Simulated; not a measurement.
**Point defect: Fe on a Na site in NaCl**

The calculation used DFT PBE, scalar-relativistic, plane waves, PAW. Settings: 420 eV cutoff, 2×2×2 k-mesh, shifted by half a step, Gaussian smearing of 0.01 eV, collinear spin.

Host crystal, relaxed:

```cif
data_structure
_symmetry_space_group_name_H-M 'P 1'
_symmetry_Int_Tables_number 1
_cell_length_a 4.0251
_cell_length_b 4.0251
_cell_length_c 4.0251
_cell_angle_alpha 60.000
_cell_angle_beta 60.000
_cell_angle_gamma 60.000
_cell_volume 46.11
loop_
_atom_site_label
_atom_site_type_symbol
_atom_site_fract_x
_atom_site_fract_y
_atom_site_fract_z
_atom_site_occupancy
Na1 Na 0.00000 0.00000 0.00000 1
Cl1 Cl 0.50000 0.50000 0.50000 1
```

Supercell of 32 atoms, rows in host cell vectors: 1 -3 1; -3 1 1; 1 1 -3. Atoms relax at the host's cell, keeping the symmetry that the supercell leaves at the site. The cell is small, so energies carry finite-size errors of tenths of an eV. The host's Kohn–Sham gap is 5.00 eV.

Defect: Fe on a Na site, charge 0.

Command:

```bash
dft run input.yaml --threads 4 --pin off --max-ram 6144MiB --backend cpu --events-out ev --progress --plain --runs-dir out
```

The input:

```yaml
crystal:
  lattice:
    - [-5.6923955023, 5.6923955023, -5.6923955023]
    - [5.6923955023, -5.6923955023, -5.6923955023]
    - [-5.6923955023, -5.6923955023, 5.6923955023]
  atoms:
    - { symbol: Fe, position: [0.0, 0.25, 0.75], spin: 4.0 }
    - { symbol: Na, position: [0.75, 0.25, 1.0] }
    - { symbol: Na, position: [0.5, 0.25, 0.25] }
    - { symbol: Na, position: [0.25, 0.0, 0.75] }
    - { symbol: Na, position: [0.25, 0.25, 0.5] }
    - { symbol: Na, position: [1.0, 1.0, 1.0] }
    - { symbol: Na, position: [0.75, 0.0, 0.25] }
    - { symbol: Na, position: [0.5, 0.75, 0.75] }
    - { symbol: Na, position: [0.5, 0.0, 0.5] }
    - { symbol: Na, position: [0.25, 0.75, 1.0] }
    - { symbol: Na, position: [0.0, 0.75, 0.25] }
    - { symbol: Na, position: [0.75, 0.5, 0.75] }
    - { symbol: Na, position: [0.75, 0.75, 0.5] }
    - { symbol: Na, position: [0.5, 0.5, 1.0] }
    - { symbol: Na, position: [0.25, 0.5, 0.25] }
    - { symbol: Na, position: [0.0, 0.5, 0.5] }
    - { symbol: Cl, position: [0.75, 0.25, 0.5] }
    - { symbol: Cl, position: [0.5, 0.25, 0.75] }
    - { symbol: Cl, position: [0.25, 0.25, 0.0] }
    - { symbol: Cl, position: [0.0, 0.0, 0.5] }
    - { symbol: Cl, position: [0.0, 0.25, 0.25] }
    - { symbol: Cl, position: [0.75, 0.0, 0.75] }
    - { symbol: Cl, position: [0.5, 0.0, 0.0] }
    - { symbol: Cl, position: [0.25, 0.75, 0.5] }
    - { symbol: Cl, position: [0.25, 0.0, 0.25] }
    - { symbol: Cl, position: [0.0, 0.75, 0.75] }
    - { symbol: Cl, position: [0.75, 0.75, 0.0] }
    - { symbol: Cl, position: [0.5, 0.5, 0.5] }
    - { symbol: Cl, position: [0.5, 0.75, 0.25] }
    - { symbol: Cl, position: [0.25, 0.5, 0.75] }
    - { symbol: Cl, position: [0.0, 0.5, 0.0] }
    - { symbol: Cl, position: [0.75, 0.5, 0.25] }
  host:
    lattice:
      - [0.0, 2.8461977512, 2.8461977512]
      - [2.8461977512, 0.0, 2.8461977512]
      - [2.8461977512, 2.8461977512, 0.0]
    atoms:
      - { symbol: Na, position: [0.0, 0.0, 0.0] }
      - { symbol: Cl, position: [0.5, 0.5, 0.5] }
basis:
  ecutwfc: 420
  xc_grid: 2
kpoints:
  mp_grid: { grid: [2, 2, 2], shift: [0.5, 0.5, 0.5] }
hamiltonian:
  xc: pbe
scf:
  occupations: { method: gaussian, width: 0.01 }
output:
  forces: true
  stress: false
  eigenvalues: true
  populations: true
  charged_corrections:
    defect_position: [0.0, 0.25, 0.75]
    epsilon: [[6.5369, 0.0, 0.0], [0.0, 6.5369, 0.0], [0.0, 0.0, 6.5369]]
  write_density: true
  write_potential: true
  elf: true
  volumetric_format: npy
magnetization:
  spin_polarized: true
relax:
  adjacent_minimum: "off"
  f_tol: 0.025
  max_steps: 45
```

From the output:

```
Warning: RAYON_NUM_THREADS=4 ignored (pool sized by the plan → 4); use --threads N
Crystal: 32 atoms, lattice volume = 737.811 Å³
Basis set: ecut = 420 eV, 14363 PW (Γ), exchange–correlation on 144×144×144 points (8 copies of the dense FFT grid, shifted against one another)
Bands: 166, of which v1, the nominal top of the filled ones, is band 132 counted from 1 (131 counted from 0)
Symmetry: 48 space group operations
Space group: Im-3m (ITA 229), of the structure as read, at distance tolerance 9.0e-5 Å
k-points: 2 of 8
relax step   1: F+E_penalty+E_count = -44101.85888826 eV  Δ(F+E_penalty+E_count) = +0.000e0 eV  max|allowed force component| = 3.952e-1 eV/Å  Δτ_max = 0.0000 Å
relax step   2: F+E_penalty+E_count = -44102.05392668 eV  Δ(F+E_penalty+E_count) = -1.950e-1 eV  max|allowed force component| = 6.753e-2 eV/Å  Δτ_max = 0.1319 Å
relax step   3: F+E_penalty+E_count = -44102.06571976 eV  Δ(F+E_penalty+E_count) = -1.179e-2 eV  max|allowed force component| = 1.290e-2 eV/Å  Δτ_max = 0.0318 Å
SCF converged after 8 iterations
Free energy (F): -44102.065720 eV
E sigma→0 (E₀):  -44102.062126 eV
Fermi energy:    6.084295 eV
```

The relaxation gained 0.21 eV in 3 steps. The run took 51 s on 4 threads of Arm Neoverse V2, on a shared host, peak memory 2.4 GiB.